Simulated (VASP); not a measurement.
# TiNi (Pm-3m) in VASP: further runs

One crystal, TiNi, is run at these levels: PBE+U; tasks: single point.

All numbers are computed with VASP 6.6.1; they aren't measurements. Logs are shortened: lines on timing, memory, paths and dates and some standing lists are left out, and cuts for length are marked.

## (1) The structure

Symmetry: Pm-3m, No. 221, cubic system. The conventional cell has a = 2.988 Å, b = 2.988 Å, c = 2.988 Å, α = 90.00°, β = 90.00°, γ = 90.00°. Ni (site symmetry m-3m) is surrounded by 8 Ti at 2.59 Å. Ti (site symmetry m-3m) has 8 Ni at 2.59 Å as nearest neighbours.

The cell comes from a database or a generator and needn't be the stable form of this composition.

## (2) Single point, PBE+U, collinear spin, ferromagnetic start

File INCAR:

```
SYSTEM = TiNi
ALGO = Normal
EDIFF = 1E-6
ENCUT = 520
GGA = PE
ISIF = 2
ISMEAR = -1
ISPIN = 2
LASPH = .True.
LCHARG = .False.
LDAU = .True.
LDAUJ = 0 0
LDAUL = 2 2
LDAUPRINT = 1
LDAUTYPE = 2
LDAUU = 4 6
LMAXMIX = 4
LORBIT = 11
LREAL = .False.
LWAVE = .False.
MAGMOM = 1 1
NBANDS = 22
NELM = 100
PREC = Accurate
SIGMA = 0.05
```

File KPOINTS:

```
k-points
0
Gamma
  7 7 7
  0 0 0
```

File POSCAR:

```
TiNi
1.0
    2.9880661300      0.0000000000      0.0000000000
    0.0000000000      2.9880661300      0.0000000000
    0.0000000000      0.0000000000      2.9880661300
Ni Ti
1 1
Direct
    0.0000000000      0.0000000000      0.0000000000
    0.5000000000      0.5000000000      0.5000000000
```

Potentials or basis: VASP PAW PBE potentials, release 64 (Ni, Ti_sv).

Command:

```bash
> cat potpaw_PBE.64/Ni/POTCAR potpaw_PBE.64/Ti_sv/POTCAR > POTCAR
> mpirun -np 1 vasp_std > vasp.out
```

OUTCAR:

```text
SYSTEM = TiNi
   EDIFF = 1E-6
   ENCUT = 520
   GGA = PE
   ISIF = 2
   ISMEAR = -1
   ISPIN = 2
   LASPH = .True.
   LORBIT = 11
   LREAL = .False.
   NELM = 100
   PREC = Accurate

 ion  position               nearest neighbor table
   1  0.000  0.000  0.000-   2 2.59   2 2.59   2 2.59   2 2.59   2 2.59   2 2.59   2 2.59   2 2.59

   2  0.500  0.500  0.500-   1 2.59   1 2.59   1 2.59   1 2.59   1 2.59   1 2.59   1 2.59   1 2.59

  LATTYP: Found a simple cubic cell.
 ALAT       =     2.9880661300

  Lattice vectors:

 A1 = (   2.9880661300,   0.0000000000,   0.0000000000)
 A2 = (   0.0000000000,   2.9880661300,   0.0000000000)
 A3 = (   0.0000000000,   0.0000000000,   2.9880661300)

Analysis of symmetry for initial positions (statically):
=====================================================================
 Subroutine PRICEL returns:
 Original cell was already a primitive cell.

 Routine SETGRP: Setting up the symmetry group for a
 simple cubic supercell.

 Subroutine GETGRP returns: Found 48 space group operations
 (whereof 48 operations were pure point group operations)
 out of a pool of 48 trial point group operations.

The static configuration has the point symmetry O_h .

Analysis of symmetry for dynamics (positions and initial velocities):
=====================================================================
 Subroutine PRICEL returns:
 Original cell was already a primitive cell.

 Routine SETGRP: Setting up the symmetry group for a
 simple cubic supercell.

 Subroutine GETGRP returns: Found 48 space group operations
 (whereof 48 operations were pure point group operations)
 out of a pool of 48 trial point group operations.

The dynamic configuration has the point symmetry O_h .

Analysis of structural, dynamic, and magnetic symmetry:
=====================================================================
 Subroutine PRICEL returns:
 Original cell was already a primitive cell.

 Routine SETGRP: Setting up the symmetry group for a
 simple cubic supercell.

 Subroutine GETGRP returns: Found 48 space group operations
 (whereof 48 operations were pure point group operations)
 out of a pool of 48 trial point group operations.

The overall configuration has the point symmetry O_h .

 Subroutine INISYM returns: Found 48 space group operations
 (whereof 48 operations are pure point group operations),
 and found     1 'primitive' translations

----------------------------------------------------------------------------------------

                                     Primitive cell

  volume of cell :      26.6791

  direct lattice vectors                    reciprocal lattice vectors
     2.988066130  0.000000000  0.000000000     0.334664615  0.000000000  0.000000000
     0.000000000  2.988066130  0.000000000     0.000000000  0.334664615  0.000000000
     0.000000000  0.000000000  2.988066130     0.000000000  0.000000000  0.334664615

  length of vectors
     2.988066130  2.988066130  2.988066130     0.334664615  0.334664615  0.334664615

  position of ions in fractional coordinates (direct lattice)
     0.000000000  0.000000000  0.000000000
     0.500000000  0.500000000  0.500000000

  ion indices of the primitive-cell ions
   primitive index   ion index
                 1           1
                 2           2

[... 129 lines left out ...]

 occupancies and eigenvectors

  o =  0.8524  v =  0.0000  0.0000  0.0000  0.0000  0.0000  0.0000  0.8951  0.0000  0.4459 -0.0000      0.0000  0.0000  0.0000  0.0000  0.0000  0.0000  0.0000  0.0000  0.0000  0.0000
  o =  0.8524  v =  0.0000  0.0000  0.0000  0.0000  0.0000  1.0000  0.0000  0.0000  0.0000  0.0000      0.0000  0.0000  0.0000  0.0000  0.0000  0.0000  0.0000  0.0000  0.0000  0.0000
  o =  0.8524  v =  0.0000  0.0000  0.0000  0.0000  0.0000  0.0000 -0.4459  0.0000  0.8951  0.0000      0.0000  0.0000  0.0000  0.0000  0.0000  0.0000  0.0000  0.0000  0.0000  0.0000
  o =  0.8555  v =  0.0000 -0.0000 -0.9801  0.0000  0.1987  0.0000  0.0000  0.0000  0.0000  0.0000      0.0000  0.0000  0.0000  0.0000  0.0000  0.0000  0.0000  0.0000  0.0000  0.0000
  o =  0.8555  v =  0.0000  0.0000  0.1987 -0.0000  0.9801  0.0000  0.0000  0.0000  0.0000  0.0000      0.0000  0.0000  0.0000  0.0000  0.0000  0.0000  0.0000  0.0000  0.0000  0.0000
  o =  0.8647  v =  1.0000  0.0000  0.0000  0.0000  0.0000  0.0000  0.0000  0.0000  0.0000  0.0000      0.0000  0.0000  0.0000  0.0000  0.0000  0.0000  0.0000  0.0000  0.0000  0.0000
  o =  0.8647  v =  0.0000  0.9403 -0.0000 -0.3402 -0.0000  0.0000  0.0000  0.0000  0.0000  0.0000      0.0000  0.0000  0.0000  0.0000  0.0000  0.0000  0.0000  0.0000  0.0000  0.0000
  o =  0.8647  v =  0.0000 -0.3402 -0.0000 -0.9403  0.0000  0.0000  0.0000  0.0000  0.0000  0.0000      0.0000  0.0000  0.0000  0.0000  0.0000  0.0000  0.0000  0.0000  0.0000  0.0000
  o =  0.8648  v =  0.0000  0.0000  0.0000  0.0000  0.0000  0.0000  0.0000  0.8039 -0.0000  0.5947      0.0000  0.0000  0.0000  0.0000  0.0000  0.0000  0.0000  0.0000  0.0000  0.0000
  o =  0.8648  v =  0.0000  0.0000  0.0000  0.0000  0.0000  0.0000  0.0000 -0.5947  0.0000  0.8039      0.0000  0.0000  0.0000  0.0000  0.0000  0.0000  0.0000  0.0000  0.0000  0.0000

atom =   2  type =  2  l = 2

 onsite density matrix

spin component  1

  0.1815 -0.0000 -0.0000 -0.0000  0.0000
 -0.0000  0.1815  0.0000 -0.0000  0.0000
 -0.0000  0.0000  0.0710  0.0000 -0.0000
 -0.0000 -0.0000  0.0000  0.1815 -0.0000
  0.0000  0.0000 -0.0000 -0.0000  0.0710

spin component  2

  0.2106 -0.0000 -0.0000 -0.0000 -0.0000
 -0.0000  0.2106  0.0000 -0.0000  0.0000
 -0.0000  0.0000  0.1367  0.0000 -0.0000
 -0.0000 -0.0000  0.0000  0.2106 -0.0000
 -0.0000  0.0000 -0.0000 -0.0000  0.1367

 occupancies and eigenvectors

  o =  0.0710  v =  0.0000  0.0000  0.9809  0.0000  0.1945  0.0000  0.0000  0.0000  0.0000  0.0000      0.0000  0.0000  0.0000  0.0000  0.0000  0.0000  0.0000  0.0000  0.0000  0.0000
  o =  0.0710  v =  0.0000 -0.0000 -0.1945  0.0000  0.9809  0.0000  0.0000  0.0000  0.0000  0.0000      0.0000  0.0000  0.0000  0.0000  0.0000  0.0000  0.0000  0.0000  0.0000  0.0000
  o =  0.1367  v =  0.0000  0.0000  0.0000  0.0000  0.0000  0.0000  0.0000 -0.9782  0.0000 -0.2077      0.0000  0.0000  0.0000  0.0000  0.0000  0.0000  0.0000  0.0000  0.0000  0.0000
  o =  0.1367  v =  0.0000  0.0000  0.0000  0.0000  0.0000  0.0000 -0.0000 -0.2077  0.0000  0.9782      0.0000  0.0000  0.0000  0.0000  0.0000  0.0000  0.0000  0.0000  0.0000  0.0000
  o =  0.1815  v =  0.0000  0.4588 -0.0000  0.8886 -0.0000  0.0000  0.0000  0.0000  0.0000  0.0000      0.0000  0.0000  0.0000  0.0000  0.0000  0.0000  0.0000  0.0000  0.0000  0.0000
  o =  0.1815  v =  1.0000  0.0000  0.0000  0.0000  0.0000  0.0000  0.0000  0.0000  0.0000  0.0000      0.0000  0.0000  0.0000  0.0000  0.0000  0.0000  0.0000  0.0000  0.0000  0.0000
  o =  0.1815  v =  0.0000  0.8886  0.0000 -0.4588  0.0000  0.0000  0.0000  0.0000  0.0000  0.0000      0.0000  0.0000  0.0000  0.0000  0.0000  0.0000  0.0000  0.0000  0.0000  0.0000
  o =  0.2106  v =  0.0000  0.0000  0.0000  0.0000  0.0000  0.0000 -0.1753 -0.0000  0.9845 -0.0000      0.0000  0.0000  0.0000  0.0000  0.0000  0.0000  0.0000  0.0000  0.0000  0.0000
  o =  0.2106  v =  0.0000  0.0000  0.0000  0.0000  0.0000  1.0000  0.0000  0.0000  0.0000  0.0000      0.0000  0.0000  0.0000  0.0000  0.0000  0.0000  0.0000  0.0000  0.0000  0.0000
  o =  0.2106  v =  0.0000  0.0000  0.0000  0.0000  0.0000  0.0000  0.9845 -0.0000  0.1753  0.0000      0.0000  0.0000  0.0000  0.0000  0.0000  0.0000  0.0000  0.0000  0.0000  0.0000

 number of electron      21.9999986 magnetization      -0.2568066

 Free energy of the ion-electron system (eV)
  ---------------------------------------------------
  ext. energy  EPLUGINS =         0.00000000
  ---------------------------------------------------
  free energy    TOTEN  =        -7.17972972 eV

  energy without entropy =       -7.16349874  energy(sigma->0) =       -7.17161423

 E-fermi :  10.0561     XC(G=0): -12.5083

 val. band max:        9.9911017086   @ k =   0.2857   0.2857   0.2857
 cond. band min:      10.0671001508   @ k =   0.2857   0.2857   0.1429
 fundamental gap:      0.0759984423
 Fermi energy:        10.0561423307

 spin component 1

 k-point     1 :       0.0000    0.0000    0.0000
  band No.  band energies     occupation
      1     -49.0339      1.00000
      2     -25.0531      1.00000
      3     -25.0531      1.00000
      4     -25.0531      1.00000
      5       1.9101      1.00000
      6       5.9256      1.00000
[... 489 lines left out ...]
     21      20.8863      0.00000
     22      24.0512      0.00000
 Fermi energy:        10.0561423307

 spin component 2

 k-point     1 :       0.0000    0.0000    0.0000
  band No.  band energies     occupation
      1     -49.2522      1.00000
      2     -25.2724      1.00000
      3     -25.2724      1.00000
      4     -25.2724      1.00000
      5       1.8235      1.00000
      6       5.7744      1.00000
[... 489 lines left out ...]
     21      20.7433      0.00000
     22      23.8723      0.00000

------------------------ aborting loop because EDIFF is reached ----------------------------------------

  FORCE on cell =-STRESS in cart. coord.  units (eV):
  Direction    XX          YY          ZZ          XY          YZ          ZX
  --------------------------------------------------------------------------------------
  -------------------------------------------------------------------------------------
  Total        1.6640037      1.6640037      1.6640037     -0.0000000     -0.0000000     -0.0000000
  in kB       99.9296253     99.9296253     99.9296253     -0.0000000     -0.0000000     -0.0000000
  external PRESSURE =      99.9296253 kB  Pullay stress =       0.0000000 kB

 VOLUME and BASIS-vectors are now :
 -----------------------------------------------------------------------------
  energy-cutoff  :      520.00
  volume of cell :       26.68
      direct lattice vectors                 reciprocal lattice vectors
     2.988066130  0.000000000  0.000000000     0.334664615  0.000000000  0.000000000
     0.000000000  2.988066130  0.000000000     0.000000000  0.334664615  0.000000000
     0.000000000  0.000000000  2.988066130     0.000000000  0.000000000  0.334664615

 POSITION                                       TOTAL-FORCE (eV/Angst)
 -----------------------------------------------------------------------------------
      0.00000      0.00000      0.00000         0.000000      0.000000      0.000000
      1.49403      1.49403      1.49403         0.000000      0.000000      0.000000
 -----------------------------------------------------------------------------------
    total drift:                                0.000000      0.000000     -0.000000

  FREE ENERGIE OF THE ION-ELECTRON SYSTEM (eV)
  ---------------------------------------------------
  free  energy   TOTEN  =        -7.1797297203 eV

  energy  without entropy=       -7.1634987383  energy(sigma->0) =       -7.17161423

 total charge

# of ion       s       p       d       tot
------------------------------------------
    1        0.565   0.497   8.561   9.623
    2        2.269   6.205   1.574  10.048
--------------------------------------------------
tot          2.834   6.702  10.135  19.671

 magnetization (x)

# of ion       s       p       d       tot
------------------------------------------
    1        0.003  -0.003   0.018   0.019
    2       -0.003  -0.005  -0.217  -0.225
--------------------------------------------------
tot          0.001  -0.008  -0.199  -0.206
```

Wall time 22 s (1 thread of Intel Xeon Platinum 8488C (Sapphire Rapids), shared host); peak memory 0.15 GiB.

What came out:

```
Free energy                                           : -7.1797 eV
Pressure                                              : 10.0 GPa
Band gap on the k mesh                                : none (metal or under the smearing width)
Net moment                                            : -0.26 μB per cell
Site moments                                          : Ni +0.02; Ti -0.23 μB
Valence electrons inside the program's atomic spheres : Ni 9.62; Ti 10.05
```

Levels at points of the mesh, in eV from the Fermi level:
Spin up:
| k point | band 7 | band 8 | band 9 | band 10 | band 11 | band 12 | band 13 | band 14 |
| --- | --- | --- | --- | --- | --- | --- | --- | --- |
| (0.00, 0.00, 0.00) | -4.13 | -2.48 | -2.48 | -2.48 | 0.87 | 0.87 | 2.69 | 2.69 |
Spin down:
```csv
k point,band 9,band 10,band 11,band 12,band 13,band 14
"(0.00, 0.00, 0.00)",-2.42,-2.42,0.40,0.40,2.38,2.38
```

Eigenvalues of the final occupation matrices:
```
    site  spin  trace               eigenvalues
site 1 d     1   4.31  0.86 0.86 0.86 0.86 0.86
site 1 d     2   4.29  0.85 0.85 0.85 0.86 0.86
site 2 d     1   0.69  0.07 0.07 0.18 0.18 0.18
site 2 d     2   0.91  0.14 0.14 0.21 0.21 0.21
```

Caveat: the U is typed as a test and isn't derived for this compound.

## (3) Single point, PBE+U, collinear spin, antiferromagnetic start

INCAR, as its differences from that of step 2:

```diff
@@ -20,3 +20,3 @@
 LWAVE = .False.
-MAGMOM = 1 1
+MAGMOM = 1 -1
 NBANDS = 22
```

KPOINTS is that of step 2.

POSCAR is that of step 2.

Potentials or basis: VASP PAW PBE potentials, release 64 (Ni, Ti_sv).

Command:

```bash
> cat potpaw_PBE.64/Ni/POTCAR potpaw_PBE.64/Ti_sv/POTCAR > POTCAR
> mpirun -np 1 vasp_std > vasp.out
```

Run time: 22 s. Hardware: 1 thread of Intel Xeon Platinum 8488C (Sapphire Rapids), shared host; peak memory 0.15 GiB.

The run converged. Its results:

```
Free energy                                           : -7.1797 eV
Pressure                                              : 10.0 GPa
Band gap on the k mesh                                : none (metal or under the smearing width)
Net moment                                            : 0.26 μB per cell
Site moments                                          : Ni -0.02; Ti +0.23 μB
Valence electrons inside the program's atomic spheres : Ni 9.62; Ti 10.05
```

Levels at points of the mesh, in eV from the Fermi level:
Spin up:
| k point | band 8 | band 9 | band 10 | band 11 | band 12 | band 13 | band 14 | band 15 |
| --- | --- | --- | --- | --- | --- | --- | --- | --- |
| (0.00, 0.00, 0.00) | -2.42 | -2.42 | -2.42 | 0.40 | 0.40 | 2.38 | 2.38 | 2.38 |
Spin down:
```tsv
k point	band 8	band 9	band 10	band 11	band 12	band 13
(0.00, 0.00, 0.00)	-2.48	-2.48	-2.48	0.87	0.87	2.69
```

Eigenvalues of the final occupation matrices:
```csv
site,spin,trace,eigenvalues
site 1 d,1,4.29,0.85 0.85 0.85 0.86 0.86
site 1 d,2,4.31,0.86 0.86 0.86 0.86 0.86
site 2 d,1,0.91,0.14 0.14 0.21 0.21 0.21
site 2 d,2,0.69,0.07 0.07 0.18 0.18 0.18
```

Caveat: the U is typed as a test and isn't derived for this compound. The state reached can hang on the start; a lower one may exist.

(Continued in part 2 of 3.)
